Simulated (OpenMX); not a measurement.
**NbIr: single point with PBE**

NbIr:

```
CELL_PARAMETERS angstrom
2.85035 0.00000 0.00000
0.00000 2.85035 0.00000
0.00000 0.00000 3.86100
ATOMIC_POSITIONS crystal
Ir 0.00000 0.00000 0.00000
Nb 0.50000 0.50000 0.50000
```

```
Program             : OpenMX 3.8.5
Task                : single point
Functional          : PBE
Potentials or basis : OpenMX 2013 PBE set, Ir7.0-s3p2d2f1, Nb7.0-s3p2d2, grid cutoff 400 Ry
k mesh              : 9 × 9 × 7
Occupations         : fermi-dirac, width 0.05 eV
Spin                : no spin polarisation
Mixing scheme       : rmm-diisk
SCF threshold       : 1e-08 Ha
Solver              : band
Max SCF cycles      : 100
```

```yaml
Pressure: 10.6 GPa
Band_gap_on_the_k_mesh: none (metal or under the smearing width)
Mulliken_charges: Ir -0.13; Nb +0.13 e
```

Levels at points of the mesh, in eV from the Fermi level:
```csv
k point,band 10,band 11,band 12,band 13,band 14,band 15,band 16,band 17,band 18,band 19
"(0.00, 0.00, 0.00)",-5.50,-2.21,-2.21,-0.91,-0.21,1.59,3.96,4.44,4.50,4.50
```

Wall time 2.4 min on 1 thread of Arm Neoverse V1, with other jobs on the host, peak memory 0.84 GiB.

Caveat: Mulliken charges move with the basis; the basis of atomic orbitals isn't converged, which shifts pressures, moduli and gaps. The run has no spin-orbit coupling, so splittings on Ir are missing.
